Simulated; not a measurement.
The system is NiI2.

```
I Ni
1.0
     1.94600    1.12352    6.54467
    -1.94600    1.12352    6.54467
     0.00000   -2.24705    6.54467
I Ni
2 1
Cartesian
  0.0000 0.0000 14.7255
  0.0000 0.0000 4.9085
  0.0000 0.0000 0.0000
```

| Quantity | Value |
| --- | --- |
| Program | unnamed code |
| Task | relaxation of cell and atoms |
| Functional | PBEsol |
| Dispersion | D3(BJ) |
| Potentials or basis | built-in PAW |
| Cutoff | 420 eV (not typed: the program's choice for these potentials) |
| k mesh | 8 × 8 × 8 |
| Occupations | fermi-dirac, width 0.05 eV |
| Spin | collinear spin, ferromagnetic start |
| Starting moments | [0.0, 0.0, 1.0] μB |

At the start: volume 28.62 Å³/atom.

Where does the relaxation end?

It ends after 6 steps and the volume is 24.81 Å³/atom (-13.3 %); space group R-3m (No. 166, to 0.05 Å); moment 1.41 μB per cell.

Step by step:
```tsv
step	energy change (eV)	largest force (eV/Å)	volume (Å³)
1	0.0000	1.0117	85.85
2	-0.1662	0.7007	81.67
3	-0.2501	0.0984	77.15
4	-0.2565	0.0459	74.98
5	-0.2570	0.0009	74.44
6	-0.2544	0.0008	74.44
```

Final structure:
```cif
data_structure
_symmetry_space_group_name_H-M 'P 1'
_symmetry_Int_Tables_number 1
_cell_length_a 6.3993
_cell_length_b 6.3993
_cell_length_c 6.3993
_cell_angle_alpha 34.356
_cell_angle_beta 34.356
_cell_angle_gamma 34.356
_cell_volume 74.44
loop_
_atom_site_label
_atom_site_type_symbol
_atom_site_fract_x
_atom_site_fract_y
_atom_site_fract_z
_atom_site_occupancy
I1 I 0.74860 0.74860 0.74860 1
I2 I 0.25140 0.25140 0.25140 1
Ni1 Ni 0.00000 0.00000 0.00000 1
```

Caveat: the plane-wave basis is chosen anew once the cell has moved, so the energies of steps on either side of that aren't comparable; the volume moved by -13 % from the deposited cell, more than functionals usually miss; the PAW data sets come from PBE, with cores solved anew for the run's functional, which leaves a small shift of forces and pressure.

The PBEsol+D3(BJ) cell relaxation behind this (3 atoms in its input) took 2.3 min of wall time on 2 threads of Intel Xeon at 2.5 GHz (Skylake/Cascade Lake), with a peak memory of 0.61 GiB. Command: `dft run input.yaml --threads 2 --pin off --max-ram 5632MiB --backend cpu --events-out ev --progress --plain --runs-dir out`. The host was shared, so the time is rough. The program was a development build.
